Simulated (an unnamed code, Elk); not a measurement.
## unnamed-code LAPW against Elk on ThAs

```
Th As
1.0
     0.00000    2.98600    2.98600
     2.98600    0.00000    2.98600
     2.98600    2.98600    0.00000
Th As
1 1
Direct
  0.00000 0.00000 0.00000
  0.50000 0.50000 0.50000
```

Atoms are numbered in the order listed.

The cell is COD entry 9008741, as deposited and not checked against the literature; nothing was relaxed.

Spin–orbit coupling is left out, though it moves levels of the heavy atoms by tenths of an eV or more.

All numbers are computed: DFT, PBE, all-electron LAPW, scalar-relativistic (unnamed code); DFT, PBE, all-electron APW+lo, Dirac cores, scalar-relativistic bands (Elk 11.2.3 with local patches).

For LAPW: a Γ-centred 11×11×11 k mesh, Fermi–Dirac smearing of 0.08 eV, basis error target 1 meV/atom, no spin polarisation. Elk uses a Γ-centred 8×8×8 k mesh, Fermi–Dirac smearing of 0.0544 eV, R·Kmax = 8 on the mean sphere radius, lmax = 10; local orbitals for empty d or f shells were added to the species files.

Levels are in eV from the Fermi level of each run, named by the unnamed code's filling and matched by band index.

```tsv
quantity	unnamed code	Elk	difference
third level below zero at U (0.625, 0.250, 0.625)	-2.460	-2.467	-0.007
highest filled level at U (0.625, 0.250, 0.625)	-0.442	-0.449	-0.007
lowest empty level at U (0.625, 0.250, 0.625)	1.524	1.541	+0.017
third empty level at U (0.625, 0.250, 0.625)	1.887	1.906	+0.019
third level below zero at W (0.500, 0.250, 0.750)	-3.543	-3.555	-0.012
highest filled level at W (0.500, 0.250, 0.750)	-2.367	-2.372	-0.005
lowest empty level at W (0.500, 0.250, 0.750)	0.573	0.577	+0.004
third empty level at W (0.500, 0.250, 0.750)	1.868	1.891	+0.023
third level below zero at X (0.500, 0.000, 0.500)	-1.926	-1.941	-0.015
highest filled level at X (0.500, 0.000, 0.500)	-1.559	-1.562	-0.003
lowest empty level at X (0.500, 0.000, 0.500)	1.720	1.731	+0.011
third empty level at X (0.500, 0.000, 0.500)	1.983	2.003	+0.020
```

Question: How closely do the listed levels (all under 8 eV) agree, and where least?

Answer: On average within 12 meV; the largest difference is 23 meV, for the third empty level at W (0.500, 0.250, 0.750). Mesh, smearing or basis can differ between the runs, so the differences give a measure of numerical error and don't rank the programs.

Wall time with 2 atoms in the input: unnamed code, 18 s on one thread (processor not recorded). The unnamed code was a development build.
